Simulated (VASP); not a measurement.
# CaS (Oldhamite) (Fm-3m) in VASP: further runs

The runs below take CaS (Oldhamite) through single point, relaxation of cell and atoms, with RPBE.

Program: VASP 6.6.1. These are calculated values, not measurements. Logs are shortened: lines on timing, memory, paths and dates and some standing lists are left out, and cuts for length are marked.

## Step 1: The cell of the first run

It takes space group Fm-3m (No. 225, cubic). The conventional cell has a = 5.718 Å, b = 5.718 Å, c = 5.718 Å, α = 90.00°, β = 90.00°, γ = 90.00°. Ca (site symmetry m-3m) has 6 S at 2.86 Å within 3.8 Å. Within 3.8 Å of S (site symmetry m-3m) lie 6 Ca at 2.86 Å.

## Step 2: Single point, RPBE

INCAR reads:

```
SYSTEM = CaS
PREC     = Accurate       ! precision mode
ENCUT    = 500            ! plane-wave cutoff, eV
EDIFF    = 1E-6           ! SCF threshold, eV
ISMEAR   = 0              ! smearing method
SIGMA    = 0.01           ! smearing width, eV
LREAL    = .FALSE.        ! projectors in reciprocal space
LASPH    = .TRUE.         ! aspherical terms in the spheres
NELM     = 120            ! most SCF steps
ALGO     = Normal         ! electronic algorithm
ISIF     = 2              ! what is computed and relaxed
LWAVE    = .FALSE.        ! write WAVECAR
LCHARG   = .FALSE.        ! write CHGCAR
GGA      = RP             ! functional
NBANDS   = 15             ! bands
GGA_COMPAT= .FALSE.
```

KPOINTS reads:

```
Automatic mesh
0
G
  8 8 8
  0 0 0
```

POSCAR reads:

```
CaS
1.0
    0.0000000000      2.8589993497      2.8589993497
    2.8589993497      0.0000000000      2.8589993497
    2.8589993497      2.8589993497      0.0000000000
Ca S
1 1
Direct
    0.0000000000      0.0000000000      0.0000000000
    0.5000000000      0.5000000000      0.5000000000
```

Potentials or basis: VASP PAW PBE potentials, release 64 (Ca_sv, S).

On the command line:

```sh
cat potpaw_PBE.64/Ca_sv/POTCAR potpaw_PBE.64/S/POTCAR > POTCAR
mpirun -np 1 vasp_std > vasp.out
```

OUTCAR:

```text
SYSTEM = CaS
   PREC = Accurate
   ENCUT = 500
   EDIFF = 1E-6
   ISMEAR = 0
   LREAL = .FALSE.
   LASPH = .TRUE.
   NELM = 120
   ISIF = 2
   GGA = RP

 ion  position               nearest neighbor table
   1  0.000  0.000  0.000-   2 2.86   2 2.86   2 2.86   2 2.86   2 2.86   2 2.86
   2  0.500  0.500  0.500-   1 2.86   1 2.86   1 2.86   1 2.86   1 2.86   1 2.86

  LATTYP: Found a face centered cubic cell.
 ALAT       =     5.7179986994

  Lattice vectors:

 A1 = (   0.0000000000,   2.8589993497,   2.8589993497)
 A2 = (   2.8589993497,   0.0000000000,   2.8589993497)
 A3 = (   2.8589993497,   2.8589993497,   0.0000000000)

Analysis of symmetry for initial positions (statically):
=====================================================================
 Subroutine PRICEL returns:
 Original cell was already a primitive cell.

 Routine SETGRP: Setting up the symmetry group for a
 face centered cubic supercell.

 Subroutine GETGRP returns: Found 48 space group operations
 (whereof 48 operations were pure point group operations)
 out of a pool of 48 trial point group operations.

The static configuration has the point symmetry O_h .

Analysis of symmetry for dynamics (positions and initial velocities):
=====================================================================
 Subroutine PRICEL returns:
 Original cell was already a primitive cell.

 Routine SETGRP: Setting up the symmetry group for a
 face centered cubic supercell.

 Subroutine GETGRP returns: Found 48 space group operations
 (whereof 48 operations were pure point group operations)
 out of a pool of 48 trial point group operations.

The dynamic configuration has the point symmetry O_h .

 Subroutine INISYM returns: Found 48 space group operations
 (whereof 48 operations are pure point group operations),
 and found     1 'primitive' translations

----------------------------------------------------------------------------------------

                                     Primitive cell

  volume of cell :      46.7382

  direct lattice vectors                    reciprocal lattice vectors
     0.000000000  2.858999350  2.858999350    -0.174886364  0.174886364  0.174886364
     2.858999350  0.000000000  2.858999350     0.174886364 -0.174886364  0.174886364
     2.858999350  2.858999350  0.000000000     0.174886364  0.174886364 -0.174886364

  length of vectors
     4.043235655  4.043235655  4.043235655     0.302912067  0.302912067  0.302912067

  position of ions in fractional coordinates (direct lattice)
     0.000000000  0.000000000  0.000000000
     0.500000000  0.500000000  0.500000000

  ion indices of the primitive-cell ions
   primitive index   ion index
                 1           1
                 2           2

----------------------------------------------------------------------------------------

 KPOINTS: Automatic mesh

Automatic generation of k-mesh.
 Grid dimensions read from file:
 generate k-points for:    8    8    8

 Generating k-lattice:

  Cartesian coordinates                     Fractional coordinates (reciprocal lattice)
    -0.021860795  0.021860795  0.021860795     0.125000000  0.000000000  0.000000000
     0.021860795 -0.021860795  0.021860795     0.000000000  0.125000000  0.000000000
     0.021860795  0.021860795 -0.021860795     0.000000000  0.000000000  0.125000000

  Length of vectors
     0.037864008  0.037864008  0.037864008

  Shift w.r.t. Gamma in fractional coordinates (k-lattice)
     0.000000000  0.000000000  0.000000000

 Subroutine IBZKPT returns following result:
 ===========================================

 Found     29 irreducible k-points:

 Following reciprocal coordinates:
            Coordinates               Weight
  0.000000  0.000000  0.000000      1.000000
  0.125000  0.000000  0.000000      8.000000
  0.250000  0.000000  0.000000      8.000000
  0.375000  0.000000  0.000000      8.000000
  0.500000  0.000000  0.000000      4.000000
  0.125000  0.125000  0.000000      6.000000
[... 16 lines left out ...]
  0.500000  0.250000  0.125000     48.000000
 -0.375000  0.250000  0.125000     24.000000
 [... further k-points ...]
   k-points           NKPTS =     29   k-points in BZ     NKDIM =     29   number of bands    NBANDS=     15
   number of dos      NEDOS =    301   number of ions     NIONS =      2
   total plane-waves  NPLWV =  27000
   dimension x,y,z NGX =    30 NGY =   30 NGZ =   30
   dimension x,y,z NGXF=    60 NGYF=   60 NGZF=   60
   ions per type =               1   1
   NGX,Y,Z   is equivalent  to a cutoff of  12.34, 12.34, 12.34 a.u.
   NGXF,Y,Z  is equivalent  to a cutoff of  24.67, 24.67, 24.67 a.u.
 SYSTEM =  CaS
   PREC   = accura    normal or accurate (medium, high low for compatibility)
   ISTART =      0    job   : 0-new  1-cont  2-samecut
   ICHARG =      2    charge: 1-file 2-atom 10-const
   ISPIN  =      1    spin polarized calculation?
   LNONCOLLINEAR =      F non collinear calculations
   LSORBIT =      F    spin-orbit coupling
   LASPH  =      T    aspherical Exc in radial PAW
   ENCUT  =  500.0 eV  36.75 Ry    6.06 a.u.   7.37  7.37  7.37*2*pi/ulx,y,z
   NELM   =    120;   NELMIN=  2; NELMDL= -5     # of ELM steps
   EDIFF  = 0.1E-05   stopping-criterion for ELM
   LREAL  =      F    real-space projection
   EDIFFG = 0.1E-04   stopping-criterion for IOM
   NSW    =      0    number of steps for IOM
   IBRION =     -1    ionic relax: 0-MD 1-quasi-New 2-CG
   NFREE  =      0    steps in history (QN), initial steepest desc. (CG)
   ISIF   =      2    stress and relaxation
   ISYM   =      2    0-nonsym 1-usesym 2-fastsym
   POTIM  = 0.5000    time-step for ionic-motion
   TEBEG  =    0.0;   TEEND  =   0.0 temperature during run
   PSTRESS=    0.0 pullay stress
   NELECT =      16.0000    total number of electrons
   NUPDOWN=      -1.0000    fix difference up-down
   EMIN   =  10.00;   EMAX   =-10.00  energy-range for DOS
   EFERMI =   0.00;   METHOD = LEGACY
   ISMEAR =     0;   SIGMA  =   0.01  broadening in eV -4-tet -1-fermi 0-gaus
   EFERMI_NEDOS =   21; number of points for ismear=-14 and -15
   IALGO  =     38    algorithm
   IMIX   =      4    mixing-type and parameters
     AMIX     =   0.40;   BMIX     =  1.00
     AMIX_MAG =   1.60;   BMIX_MAG =  1.00
  volume/ion in A,a.u.               =      23.37       157.70
  Fermi-wavevector in a.u.,A,eV,Ry     =   1.145225  2.164161 17.844585  1.311540
  Thomas-Fermi vector in A             =   2.281914
   LORBIT       =      0    0 simple, 1 ext, 2 COOP (PROOUT), +10 PAW based schemes
   GGA     = RP    functional components
   LHFCALC =     F    Hartree Fock is set to
   AEXX    =    0.0000 exact exchange contribution
   IVDW    =     0    specifies the selected vdW correction
   LEPSILON=     F    determine dielectric tensor
   LRPA    =     F    only Hartree local field effects (RPA)
 non-spin polarized calculation
 Gauss-broadening in eV      SIGMA  =   0.01
  energy-cutoff  :      500.00
  volume of cell :       46.74
 maximum number of plane-waves:      1243
 NGX is ok and might be reduce to    30
   NGX = 15   NGY = 15   NGZ = 15

 number of electron      16.0000004 magnetization

 Free energy of the ion-electron system (eV)
  ---------------------------------------------------
  ext. energy  EPLUGINS =         0.00000000
  ---------------------------------------------------
  free energy    TOTEN  =        -9.78024007 eV

  energy without entropy =       -9.78024007  energy(sigma->0) =       -9.78024007

 E-fermi :   2.8456     XC(G=0):  -9.0585

 val. band max:        2.7470271999   @ k =   0.0000   0.0000   0.0000
 cond. band min:       5.2528980216   @ k =   0.5000   0.5000   0.0000
 fundamental gap:      2.5058708217
 Fermi energy:         2.8456259222

 k-point     1 :       0.0000    0.0000    0.0000
  band No.  band energies     occupation
      1     -36.6088      2.00000
      2     -17.5257      2.00000
      3     -17.5257      2.00000
      4     -17.5257      2.00000
      5      -8.5215      2.00000
      6       2.7470      2.00000
      7       2.7470      2.00000
      8       2.7470      2.00000
      9       7.0109      0.00000
     10       7.0141      0.00000
     11       7.0141      0.00000
     12       7.0141      0.00000
     13       7.5547      0.00000
     14       7.5547      0.00000
     15      13.7518      0.00000

 k-point     2 :       0.1250    0.0000    0.0000
  band No.  band energies     occupation
      1     -36.6073      2.00000
      2     -17.5487      2.00000
      3     -17.5275      2.00000
      4     -17.5275      2.00000
      5      -8.4185      2.00000
      6       2.1151      2.00000
      7       2.5321      2.00000
      8       2.5321      2.00000
      9       7.0126      0.00000
     10       7.2363      0.00000
     11       7.2363      0.00000
     12       7.7564      0.00000
     13       7.9507      0.00000
     14       7.9507      0.00000
     15      13.8024      0.00000

 k-point     3 :       0.2500    0.0000    0.0000
  band No.  band energies     occupation
      1     -36.6036      2.00000
      2     -17.6034      2.00000
      3     -17.5317      2.00000
      4     -17.5317      2.00000
      5      -8.1573      2.00000
      6       0.9870      2.00000
      7       2.1052      2.00000
      8       2.1052      2.00000
      9       7.1420      0.00000
     10       7.8011      0.00000
     11       7.8011      0.00000
     12       8.9403      0.00000
     13       8.9403      0.00000
     14       9.0683      0.00000
     15      13.1187      0.00000
[... 343 lines left out ...]
 k-point    23 :       0.5000    0.2500    0.1250
  band No.  band energies     occupation
      1     -36.5981      2.00000
      2     -17.6389      2.00000
      3     -17.5683      2.00000
      4     -17.5455      2.00000
      5      -7.8541      2.00000
      6       0.3274      2.00000
      7       1.4855      2.00000
      8       1.7055      2.00000
      9       7.1589      0.00000
     10       8.6485      0.00000
     11       8.9456      0.00000
     12       9.0609      0.00000
     13       9.7063      0.00000
     14      11.1275      0.00000
     15      11.6009      0.00000

 k-point    24 :      -0.3750    0.2500    0.1250
  band No.  band energies     occupation
      1     -36.5969      2.00000
      2     -17.6504      2.00000
      3     -17.5712      2.00000
      4     -17.5497      2.00000
      5      -7.7785      2.00000
      6       0.2005      2.00000
      7       1.3000      2.00000
      8       1.6184      2.00000
      9       7.8154      0.00000
     10       8.1287      0.00000
     11       9.2248      0.00000
     12       9.5210      0.00000
     13       9.7940      0.00000
     14      10.7740      0.00000
     15      12.0428      0.00000

 [... further k-points ...]
[... 5 lines left out ...]
  --------------------------------------------------------------------------------------
  -------------------------------------------------------------------------------------
  Total        0.6206854      0.6206854      0.6206854      0.0000000      0.0000000     -0.0000000
  in kB       21.2769778     21.2769778     21.2769778      0.0000000      0.0000000     -0.0000000
  external PRESSURE =      21.2769778 kB  Pullay stress =       0.0000000 kB

 VOLUME and BASIS-vectors are now :
 -----------------------------------------------------------------------------
  energy-cutoff  :      500.00
  volume of cell :       46.74
      direct lattice vectors                 reciprocal lattice vectors
     0.000000000  2.858999350  2.858999350    -0.174886364  0.174886364  0.174886364
     2.858999350  0.000000000  2.858999350     0.174886364 -0.174886364  0.174886364
     2.858999350  2.858999350  0.000000000     0.174886364  0.174886364 -0.174886364

 POSITION                                       TOTAL-FORCE (eV/Angst)
 -----------------------------------------------------------------------------------
      0.00000      0.00000      0.00000         0.000000     -0.000000      0.000000
      2.85900      2.85900      2.85900         0.000000      0.000000     -0.000000
 -----------------------------------------------------------------------------------
    total drift:                               -0.000000      0.000000      0.000000

  FREE ENERGIE OF THE ION-ELECTRON SYSTEM (eV)
  ---------------------------------------------------
  free  energy   TOTEN  =        -9.7802400734 eV

  energy  without entropy=       -9.7802400734  energy(sigma->0) =       -9.78024007
```

Wall time 18 s (1 thread of Intel Xeon Platinum 8259CL at 2.50GHz (Skylake/Cascade Lake), shared host); peak memory 0.17 GiB.

What came out:

| Item | Value |
| --- | --- |
| Free energy | -9.7802 eV |
| Pressure | 2.1 GPa |
| Band gap on the k mesh | 2.51 eV, indirect (least direct gap 3.29 eV) |

Caveat: the PAW data sets were made with another functional, which shifts forces and pressure a little. A k mesh can miss the band edges.

## Step 3: Relaxation of cell and atoms, RPBE, target pressure 2 GPa, at which the enthalpy is minimised

This run uses another cell than the first one, of 24.23 Å³/atom, 1.037 times its volume.

INCAR reads:

```
SYSTEM = CaS
  PREC = Accurate
  ENCUT = 500
  EDIFF = 1E-7
  ISMEAR = 0
  SIGMA = 0.01
  LREAL = .False.
  LASPH = .True.
  NELM = 120
  ALGO = Normal
  ISIF = 3
  LWAVE = .False.
  LCHARG = .False.
  GGA = RP
  IBRION = 2
  NSW = 80
  EDIFFG = -0.001
  PSTRESS = 20.0
  GGA_COMPAT = .False.
  NELMIN = 4
```

KPOINTS reads:

```
regular mesh
0
Gamma
  8 8 8
  0 0 0
```

POSCAR reads:

```
CaS
1.0
    0.0000000000      2.8935591350      2.8935591350
    2.8935591350      0.0000000000      2.8935591350
    2.8935591350      2.8935591350      0.0000000000
Ca S
1 1
Direct
    0.0000000000      0.0000000000      0.0000000000
    0.5000000000      0.5000000000      0.5000000000
```

Potentials or basis: VASP PAW PBE potentials, release 64 (Ca_sv, S).

On the command line:

```sh
cat potpaw_PBE.64/Ca_sv/POTCAR potpaw_PBE.64/S/POTCAR > POTCAR
mpirun -np 1 vasp_std > vasp.out
```

It took 62 s on 1 thread of Intel Xeon Platinum 8259CL at 2.50GHz (Skylake/Cascade Lake), shared host; peak memory 0.18 GiB.

The run converged. Its results:

* Free energy: -9.7823 eV
* Relaxed volume: 23.42 Å³/atom
* Relaxed cell: a = 4.046 Å, b = 4.046 Å, c = 4.046 Å, α = 60.00°, β = 60.00°, γ = 60.00°
* Space group after relaxing (to 0.05 Å): Fm-3m (No. 225)
* Energy change on relaxing (the enthalpy is what falls): +5.2 meV/atom
* Ionic steps: 3
* Pressure after relaxing: 2.0 GPa
* Band gap on the k mesh: 2.51 eV, indirect (least direct gap 3.30 eV)

Step by step:
```csv
step,energy change (eV),largest force (eV/Å),pressure (GPa),volume (Å³)
1,0.0000,0.0000,0.10,48.45
2,0.0155,0.0000,2.49,46.47
3,0.0103,0.0000,2.00,46.84
```

Final structure:
```cif
data_structure
_symmetry_space_group_name_H-M 'P 1'
_symmetry_Int_Tables_number 1
_cell_length_a 4.0461
_cell_length_b 4.0461
_cell_length_c 4.0461
_cell_angle_alpha 60.000
_cell_angle_beta 60.000
_cell_angle_gamma 60.000
_cell_volume 46.84
loop_
_atom_site_label
_atom_site_type_symbol
_atom_site_fract_x
_atom_site_fract_y
_atom_site_fract_z
_atom_site_occupancy
Ca1 Ca 0.00000 0.00000 0.00000 1
S1 S 0.50000 0.50000 0.50000 1
```

Levels at points of the mesh, in eV from the valence-band top:
| k point | band 4 | band 5 | band 6 | band 7 | band 8 | band 9 | band 10 | band 11 | band 12 |
| --- | --- | --- | --- | --- | --- | --- | --- | --- | --- |
| (0.00, 0.00, 0.00) | -20.28 | -11.26 | 0.00 | 0.00 | 0.00 | 4.25 | 4.27 | 4.27 | 4.27 |
| (0.50, 0.00, 0.00) | -20.29 | -10.49 | -2.99 | -1.11 | -1.11 | 5.33 | 6.11 | 6.24 | 6.24 |
| (0.50, 0.50, 0.00) | -20.32 | -10.66 | -2.21 | -0.79 | -0.79 | 2.51 | 5.62 | 6.10 | 6.76 |

Caveat: the cell is relaxed towards a set pressure, so the enthalpy falls and the energy may rise; the PAW data sets were made with another functional, which shifts forces and pressure a little. A k mesh can miss the band edges.
